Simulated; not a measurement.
**A film clamped to a substrate in Ga$_{2}$AsP**

Theory: DFT PBEsol, scalar-relativistic, plane waves, PAW. Cutoff 420 eV, Γ-centred 12×12×12 k-points, Gaussian smearing of 0.05 eV. No spin polarisation. Energies are free energies at this smearing, counted from the undisturbed cell; pressure is positive in compression.

Zero of the scan (as given, not relaxed at this level; it stands at -0.4 GPa, and it needn't be the usual structure):

```
Ga P As
1.0
     1.96511    1.13456    6.41726
    -1.96511    1.13456    6.41726
     0.00000   -2.26911    6.41726
Ga P As
2 1 1
Direct
  0.99756 0.99756 0.99756
  0.50249 0.50249 0.50249
  0.62502 0.62502 0.62502
  0.12493 0.12493 0.12493
```

The cell (4 atoms, V0 = 85.84 Å³) is strained by p along both x and y and by q along z, fractional coordinates fixed. τp = (1/V0) ∂E/∂p = (σxx + σyy)(1 + p)(1 + q) and τq = (1/V0) ∂E/∂q = σzz(1 + p)², with tension positive.

```
     p q  ΔE (meV/atom)  τp (GPa)  τq (GPa)
 0.000   0.000           0.00      0.86      0.34
-0.050   0.000          74.87    -25.24     -2.28
 0.050   0.000          63.78     16.78      2.07
 0.000  -0.050          34.09     -1.44    -11.45
 0.000   0.050          28.53      2.81      7.55
```

Get the second derivatives of the energy density.

Central differences give A = ∂τp/∂p = 420 GPa (C11 + C22 + 2 C12), C = ∂τq/∂q = 190 GPa (C33) and the cross term B = ∂τq/∂p = 44 GPa (C13 + C23); ∂τp/∂q = 43 GPa must equal B, and any difference shows higher-order terms. Steps this large leave an error of some per cent of A or C in all of these, which can swamp a small B. The ions are clamped.

A film of this crystal grows with z along the normal on a substrate that imposes p. How does its thickness respond, and what does the misfit cost?

Count p and q from the stress-free cell. A free surface needs τq = 0, so q = −(B/C) p = -0.23 p. The energy density left is (A − B²/C) p²/2 = M p², with the biaxial modulus M = 205 GPa; a misfit of 1 % costs 2.75 meV/atom, against 2.81 meV/atom if the thickness were held.

At p = 0.050 the energies along q are 85.0 (q = -0.050), 63.8 (q = 0.000), 102.8 (q = 0.050) meV/atom.

Does the linear rule hold at this misfit?

A parabola through the lowest point and its neighbours has its minimum at q = -0.007, 63.1 meV/atom. With the stress left in the starting cell, τp0 and τq0, linear elasticity gives q = −(τq0 + Bp)/C = -0.013 and E = V0(τp0 p + τq0 q + Ap²/2 + Bpq + Cq²/2)/N = 73.9 meV/atom. The energies differ by more than a tenth, so the quadratic law fails here: the gap holds the anharmonic part, with some error from the wide steps. Cubic terms also shift the vertex of so wide a parabola.

Forces appear on the atoms along this scan, and letting them relax would lower the energy and soften the response. The gap closes along the scan, which can put kinks into the curve.

The film gains little by adjusting its thickness: a 1 % misfit costs 2.75 meV/atom with a free surface and 2.81 meV/atom with the thickness held. The coordinates describe a zinc-blende-derived stacking with z along a bond direction, where the directional sp³ network resists both bond stretching and changes of bond angle, so the coupling between in-plane and normal strain is weak. Fixed fractional coordinates exaggerate this, because they block the sublattice shift that normally relieves trigonal shear in zinc blende. The true thickness response is therefore probably larger than the factor of -0.23 suggests.

Compression costs more than equal stretching along both strain paths, although the starting cell is under slight tension, which by itself would favour compression. Short-range repulsion rises steeply as bonds shorten, while stretched bonds lose stiffness. This also explains why the harmonic estimate of 73.9 meV/atom lies above the scanned minimum at large tensile misfit. The elastic cost alone doesn't determine the thickness at which misfit dislocations would form.

Cost: 11 of the runs behind this (PBEsol single point; inputs of 4 atoms) took 46 s to 1.9 min of wall time each (median 79 s), on one thread of Intel Xeon at 2.5 GHz (Skylake/Cascade Lake) or Intel Xeon at 2.7 GHz. Launch command: `dft run input.yaml --threads 1 --pin off --max-ram 2560MiB --backend cpu --events-out ev --progress --plain --runs-dir out`. The hosts were shared, so the times are rough. The program was a development build.
